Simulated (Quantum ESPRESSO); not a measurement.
# CrSBr (Pmmn) in Quantum ESPRESSO: equation of state

How stiff is CrSBr in PBEsol, and what volume does it want? The cell is scaled to several volumes.

Program: Quantum ESPRESSO 7.5. These are calculated values, not measurements. Logs are shortened: lines on timing, memory, paths and dates and some standing lists are left out, and cuts for length are marked.

## (1) The structure

Symmetry: Pmmn, No. 59, orthorhombic system. Conventional cell: a = 3.540 Å, b = 4.755 Å, c = 8.394 Å, α = 90.00°, β = 90.00°, γ = 90.00°. Around Br (site symmetry mm2) lie 2 Cr at 2.51 Å. Around Cr (site symmetry mm2) lie 4 S at 2.39 to 2.42 Å and 2 Br at 2.51 Å. S (site symmetry mm2) has 4 Cr at 2.39 to 2.42 Å as nearest neighbours.

The cell is a database's computed one.

## (2) Single point, PBEsol, collinear spin, ferromagnetic start, 22.14 Å³/atom

File pw.in:

```
&CONTROL
  calculation = 'scf'
  prefix = 'pwscf'
  outdir = './tmp'
  pseudo_dir = './pseudo'
  tprnfor = .true.
  tstress = .true.
  disk_io = 'nowf'
/
&SYSTEM
  ibrav = 0
  nat = 6
  ntyp = 3
  ecutwfc = 45
  ecutrho = 360
  nbnd = 40
  occupations = 'smearing'
  smearing = 'fd'
  degauss = 0.00367493
  nspin = 2
  starting_magnetization(1) = 0
  starting_magnetization(2) = 0.2143
  starting_magnetization(3) = 0
/
&ELECTRONS
  conv_thr = 1.2d-09
  electron_maxstep = 120
  mixing_beta = 0.3
/
ATOMIC_SPECIES
Br    79.9040 br_pbesol_v1.4.uspp.F.UPF
Cr    51.9961 cr_pbesol_v1.5.uspp.F.UPF
S     32.0600 s_pbesol_v1.4.uspp.F.UPF
CELL_PARAMETERS angstrom
   3.4681816533    0.0000000000    0.0000000000
   0.0000000000    4.6583941646    0.0000000000
   0.0000000000    0.0000000000    8.2226872820
ATOMIC_POSITIONS crystal
Br     0.5000000000    0.5000000000    0.3340421400
Br     0.0000000000    0.0000000000    0.6659578600
Cr     0.0000000000    0.5000000000    0.1212566000
Cr     0.5000000000    0.0000000000    0.8787434000
S      0.0000000000    0.0000000000    0.0704985700
S      0.5000000000    0.5000000000    0.9295014300
K_POINTS automatic
8 6 3 0 0 0
```

Potentials or basis: GBRV 1.5 PBEsol.

On the command line:

```sh
$ OMP_NUM_THREADS=1 mpirun -n 2 pw.x -nk 2 -in pw.in > pw.out
```

pw.out:

```text
This program is part of the open-source Quantum ESPRESSO suite
     for quantum simulation of materials; please cite
[... 13 lines left out ...]
     --------------------
     sticks:   dense  smooth     PW     G-vecs:    dense   smooth      PW
     Sum        1655     819    247               103475    36525    5967

     Using Slab Decomposition

     bravais-lattice index     =            0
     lattice parameter (alat)  =       6.5539  a.u.
     unit-cell volume          =     896.4962 (a.u.)^3
     number of atoms/cell      =            6
     number of atomic types    =            3
     number of electrons       =        54.00
     number of Kohn-Sham states=           40
     kinetic-energy cutoff     =      45.0000  Ry
     charge density cutoff     =     360.0000  Ry
     scf convergence threshold =      1.2E-09
     mixing beta               =       0.3000
     number of iterations used =            8  plain     mixing
     Exchange-correlation= SLA  PW   PSX  PSC
                           (   1   4  10   8   0   0   0)

     celldm(1)=   6.553913  celldm(2)=   0.000000  celldm(3)=   0.000000
     celldm(4)=   0.000000  celldm(5)=   0.000000  celldm(6)=   0.000000

     crystal axes: (cart. coord. in units of alat)
               a(1) = (   1.000000   0.000000   0.000000 )
               a(2) = (   0.000000   1.343181   0.000000 )
               a(3) = (   0.000000   0.000000   2.370893 )

     reciprocal axes: (cart. coord. in units 2 pi/alat)
               b(1) = (  1.000000  0.000000  0.000000 )
               b(2) = (  0.000000  0.744502  0.000000 )
               b(3) = (  0.000000  0.000000  0.421782 )

     PseudoPot. # 1 for Br read from file:
     br_pbesol_v1.4.uspp.F.UPF
     Pseudo is Ultrasoft + core correction, Zval =  7.0
     Generated by new atomic code, or converted to UPF format
     Using radial grid of  879 points,  6 beta functions with:
                l(1) =   0
                l(2) =   0
                l(3) =   1
                l(4) =   1
                l(5) =   2
                l(6) =   2
     Q(r) pseudized with  8 coefficients,  rinner =    1.200   1.200   1.200
                                                       1.200   1.200

     PseudoPot. # 2 for Cr read from file:
     cr_pbesol_v1.5.uspp.F.UPF
     Pseudo is Ultrasoft + core correction, Zval = 14.0
     Generated by new atomic code, or converted to UPF format
     Using radial grid of  857 points,  6 beta functions with:
                l(1) =   0
                l(2) =   0
                l(3) =   1
                l(4) =   1
                l(5) =   2
                l(6) =   2
     Q(r) pseudized with  8 coefficients,  rinner =    0.950   0.950   0.950
                                                       0.950   0.950

     PseudoPot. # 3 for S  read from file:
     s_pbesol_v1.4.uspp.F.UPF
     Pseudo is Ultrasoft + core correction, Zval =  6.0
     Generated by new atomic code, or converted to UPF format
     Using radial grid of  907 points,  6 beta functions with:
                l(1) =   0
                l(2) =   0
                l(3) =   1
                l(4) =   1
                l(5) =   2
                l(6) =   2
     Q(r) pseudized with  8 coefficients,  rinner =    1.300   1.300   1.300
                                                       1.300   1.300

     atomic species   valence    mass     pseudopotential
     Br                7.00    79.90400     Br( 1.00)
     Cr               14.00    51.99610     Cr( 1.00)
     S                 6.00    32.06000     S ( 1.00)

     Starting magnetic structure
     atomic species   magnetization
     Br              0.000
     Cr              0.214
     S               0.000

      8 Sym. Ops., with inversion, found ( 4 have fractional translation)

   Cartesian axes

     site n.     atom                  positions (alat units)
         1        Br     tau(   1) = (   0.5000000   0.6715903   0.7919781  )
         2        Br     tau(   2) = (   0.0000000   0.0000000   1.5789148  )
         3        Cr     tau(   3) = (   0.0000000   0.6715903   0.2874864  )
         4        Cr     tau(   4) = (   0.5000000   0.0000000   2.0834065  )
         5        S      tau(   5) = (   0.0000000   0.0000000   0.1671446  )
         6        S      tau(   6) = (   0.5000000   0.6715903   2.2037483  )

     number of k points=    40  Fermi-Dirac smearing, width (Ry)=  0.0037
                       cart. coord. in units 2pi/alat
        k(    1) = (   0.0000000   0.0000000   0.0000000), wk =   0.0069444
        k(    2) = (   0.0000000   0.0000000   0.1405940), wk =   0.0138889
        k(    3) = (   0.0000000   0.1240836   0.0000000), wk =   0.0138889
        k(    4) = (   0.0000000   0.1240836   0.1405940), wk =   0.0277778
        k(    5) = (   0.0000000   0.2481672   0.0000000), wk =   0.0138889
        k(    6) = (   0.0000000   0.2481672   0.1405940), wk =   0.0277778
[... 32 lines left out ...]
[... 62 lines left out ...]

     Magnetic moment per site  (integrated on atomic sphere of radius R)
     atom   1 (R=0.293)  charge=  4.6164  magn=  0.0193
     atom   2 (R=0.293)  charge=  4.6164  magn=  0.0193
     atom   3 (R=0.279)  charge= 11.8030  magn=  2.6461
     atom   4 (R=0.279)  charge= 11.8030  magn=  2.6461
     atom   5 (R=0.279)  charge=  3.9834  magn= -0.0818
     atom   6 (R=0.279)  charge=  3.9834  magn= -0.0818

     End of self-consistent calculation

 ------ SPIN UP ------------

          k = 0.0000 0.0000 0.0000 (  4555 PWs)   bands (ev):

   -66.2543 -66.2525 -37.7538 -37.7395 -37.7297 -37.7191 -37.6869 -37.6802
    -9.0454  -8.6641  -7.6217  -5.8585   0.4811   0.9787   1.6191   2.3124
     2.9793   3.1519   3.2883   3.3135   3.9886   4.6371   4.6696   4.9452
     5.1930   5.2938   5.3332   5.5836   6.1375   6.2533   6.8452   6.8503
     8.2462   8.3827  11.0646  11.1751  12.9297  13.6528  13.7165  14.2469

          k = 0.0000 0.0000 0.1406 (  4547 PWs)   bands (ev):
[... 289 lines left out ...]
   -66.2522 -66.2522 -37.7469 -37.7469 -37.7214 -37.7214 -37.7046 -37.7046
    -8.3078  -8.3078  -6.3178  -6.3178   0.1133   0.1133   1.6177   1.6177
     2.0923   2.0923   2.8530   2.8530   3.2637   3.2637   4.1422   4.1422
     5.1444   5.1444   5.5417   5.5417   5.7804   5.7804   8.2097   8.2097
     8.4655   8.4655  12.4366  12.4366  13.1342  13.1342  14.1470  14.1470

          k =-0.5000-0.3723 0.0000 (  4572 PWs)   bands (ev):

   -66.2522 -66.2522 -37.7475 -37.7475 -37.7210 -37.7210 -37.7047 -37.7047
    -8.3016  -8.3016  -6.2404  -6.2404  -0.1825  -0.1825   1.7217   1.7217
     2.4379   2.4379   2.5440   2.5440   2.9998   2.9998   3.9602   3.9602
     5.2840   5.2840   5.5563   5.5563   5.8743   5.8743   8.4235   8.4235
     8.8702   8.8702  11.9397  11.9397  13.2708  13.2708  14.5734  14.5737

          k =-0.5000-0.3723 0.1406 (  4568 PWs)   bands (ev):

   -66.2522 -66.2522 -37.7475 -37.7475 -37.7210 -37.7210 -37.7047 -37.7047
    -8.3014  -8.3014  -6.2410  -6.2410  -0.1681  -0.1681   1.6620   1.6620
     2.5154   2.5154   2.5304   2.5304   2.9210   2.9210   4.0967   4.0967
     5.2738   5.2738   5.5453   5.5453   5.8329   5.8329   8.3333   8.3333
     8.7934   8.7934  12.4740  12.4740  13.1195  13.1195  14.3049  14.3049

 ------ SPIN DOWN ----------

          k = 0.0000 0.0000 0.0000 (  4555 PWs)   bands (ev):

   -63.2123 -63.2101 -34.7693 -34.7675 -34.7545 -34.7518 -34.6753 -34.6671
    -8.9741  -8.6060  -7.5832  -5.8788   0.8306   1.4245   2.0690   2.9419
     3.4850   3.5865   3.6560   3.6631   4.1421   5.0437   5.6165   5.6851
     7.2961   7.3822   7.5312   8.3531   8.4268   8.5410   8.5792   8.6867
     9.5134   9.5756  11.4756  11.5061  13.7146  14.0008  14.1039  14.6259

          k = 0.0000 0.0000 0.1406 (  4547 PWs)   bands (ev):
[... 289 lines left out ...]
   -63.2098 -63.2098 -34.7609 -34.7609 -34.7564 -34.7564 -34.6978 -34.6978
    -8.2620  -8.2620  -6.3228  -6.3228   0.5132   0.5132   1.8379   1.8379
     2.5460   2.5460   3.3166   3.3166   3.7104   3.7104   4.4348   4.4348
     7.6315   7.6315   8.3897   8.3897   8.5583   8.5583   9.6996   9.6996
     9.9866   9.9866  13.0104  13.0104  13.5756  13.5756  14.4623  14.4623

          k =-0.5000-0.3723 0.0000 (  4572 PWs)   bands (ev):

   -63.2098 -63.2098 -34.7616 -34.7616 -34.7563 -34.7563 -34.6977 -34.6977
    -8.2560  -8.2560  -6.2538  -6.2538   0.2237   0.2237   1.9817   1.9817
     2.6616   2.6616   3.1653   3.1653   3.5659   3.5659   4.2750   4.2750
     7.9374   7.9374   8.5022   8.5022   8.5756   8.5756   9.9757   9.9757
    10.1410  10.1410  12.2155  12.2155  13.7450  13.7450  15.0021  15.0028

          k =-0.5000-0.3723 0.1406 (  4568 PWs)   bands (ev):

   -63.2098 -63.2098 -34.7616 -34.7616 -34.7563 -34.7563 -34.6977 -34.6977
    -8.2558  -8.2558  -6.2545  -6.2545   0.2408   0.2408   1.9112   1.9112
     2.7418   2.7418   3.1851   3.1851   3.4660   3.4660   4.3551   4.3551
     7.9068   7.9068   8.4431   8.4431   8.5759   8.5759   9.9425   9.9425
    10.0721  10.0721  12.7453  12.7453  13.7281  13.7281  14.6188  14.6188

     the Fermi energy is     6.5553 ev

!    total energy              =    -480.15239987 Ry
     estimated scf accuracy    <          1.2E-09 Ry
     smearing contrib. (-TS)   =      -0.00007108 Ry
     internal energy E=F+TS    =    -480.15232879 Ry

     The total energy is F=E-TS. E is the sum of the following terms:
     one-electron contribution =    -390.84810958 Ry
     hartree contribution      =     211.98264198 Ry
     xc contribution           =    -100.86211802 Ry
     ewald contribution        =    -200.42474318 Ry

     total magnetization       =     6.00 Bohr mag/cell
     absolute magnetization    =     6.55 Bohr mag/cell

     convergence has been achieved in  13 iterations

     negative rho (up, down):  0.000E+00 6.222E-03

     Forces acting on atoms (cartesian axes, Ry/au):

     atom    1 type  1   force =     0.00000000    0.00000000    0.01116038
     atom    2 type  1   force =     0.00000000    0.00000000   -0.01116038
     atom    3 type  2   force =     0.00000000    0.00000000   -0.00106018
     atom    4 type  2   force =     0.00000000    0.00000000    0.00106018
     atom    5 type  3   force =     0.00000000    0.00000000    0.00117736
     atom    6 type  3   force =     0.00000000    0.00000000   -0.00117736

     Total force =     0.015941     Total SCF correction =     0.000055

     Computing stress (Cartesian axis) and pressure

     negative rho (up, down):  0.000E+00 6.222E-03
          total   stress  (Ry/bohr**3)                   (kbar)     P=       14.33
   0.00011722   0.00000000   0.00000000           17.24        0.00        0.00
   0.00000000   0.00004427   0.00000000            0.00        6.51        0.00
   0.00000000   0.00000000   0.00013066            0.00        0.00       19.22

=------------------------------------------------------------------------------=
   JOB DONE.
=------------------------------------------------------------------------------=
```

It took 4.1 min on 2 MPI ranks of Arm Neoverse V1, shared host; peak memory 0.76 GiB.

What came out:

* Free energy: -6532.8062 eV
* Pressure: 1.4 GPa
* Largest force: 0.287 eV/Å
* Band gap on the k mesh: 0.30 eV, direct
* Net moment: 6.00 μB per cell
* Absolute moment: 6.55 μB per cell
* Site moments: Br +0.02; Cr +2.65; S -0.08 μB
* Valence electrons inside the program's atomic spheres: Br 4.62; Cr 11.80; S 3.98

Caveat: an odd mesh through Γ misses points on the zone boundary, where band edges often lie; only a ferromagnetic start was run, and an antiferromagnetic order may lie lower in energy.

[end of part 1 of 2]
